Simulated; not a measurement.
# What a change of settings does to a run on CuPt

The cell is the one relaxed in the Materials Project (mp-644311), not relaxed further here; entries there can be hypothetical. The listed cell was then made from it by scaling, straining or moving an atom.

First run: DFT, r2SCAN, PAW with the program's default frozen-core files, scalar-relativistic.

Command: `dft run input.yaml --threads 1 --pin off --max-ram 2048MiB --backend cpu --events-out ev --progress --plain --runs-dir out` The run took 34 s on 1 thread of Intel(R) Xeon(R) Platinum 8488C (Sapphire Rapids), on a shared host, peak memory 0.78 GiB.

```yaml
crystal:
  lattice:
    - [1.3531537624, 0.781243689, 4.2159678566]
    - [-1.3531537624, 0.781243689, 4.2159678566]
    - [0.0, -1.562487378, 4.2159678566]
  atoms:
    - { symbol: Cu, position: [0.0, 0.0, 0.0] }
    - { symbol: Pt, position: [0.5, 0.5, 0.5] }
kpoints:
  mp_grid: { grid: [17, 17, 17] }
scf:
  occupations: { method: fermi_dirac, width: 0.08 }
hamiltonian:
  xc: r2scan
  pseudopotentials: { kind: paw }
output:
  forces: true
  stress: true
  eigenvalues: true
  efg: { contact_densities: true }
  write_density: true
  write_potential: true
  elf: true
  volumetric_format: npy
```

Result: converged; pressure 4.00 GPa; 9 SCF iterations.

Spin polarisation is left out, and whether a magnetic state lies lower isn't shown here.

Spin–orbit coupling is left out, though it moves levels of the heavy atoms by tenths of an eV or more.

A second run of a changed input logged this at its end:

```
Error: inconsistent input (magnetization.spin_polarized): false but per-atom `spin:`, `per_species`, `initial_magnetization`, `magnetic_field`, or `spin_locking` is set
```

Q: What was wrong with the input?

A: A moment without spin polarisation, by this change (others could give a like log):
```diff
@@ -5,5 +5,5 @@
     - [0.0, -1.562487378, 4.2159678566]
   atoms:
-    - { symbol: Cu, position: [0.0, 0.0, 0.0] }
+    - { symbol: Cu, position: [0.0, 0.0, 0.0], spin: 2.0 }
     - { symbol: Pt, position: [0.5, 0.5, 0.5] }
 kpoints:
@@ -11,4 +11,5 @@
 scf:
   occupations: { method: fermi_dirac, width: 0.08 }
+  max_iter: 50
 hamiltonian:
   xc: r2scan
@@ -19,7 +20,3 @@
   eigenvalues: true
   efg: { contact_densities: true }
-  write_density: true
-  write_potential: true
-  elf: true
-  volumetric_format: npy
```
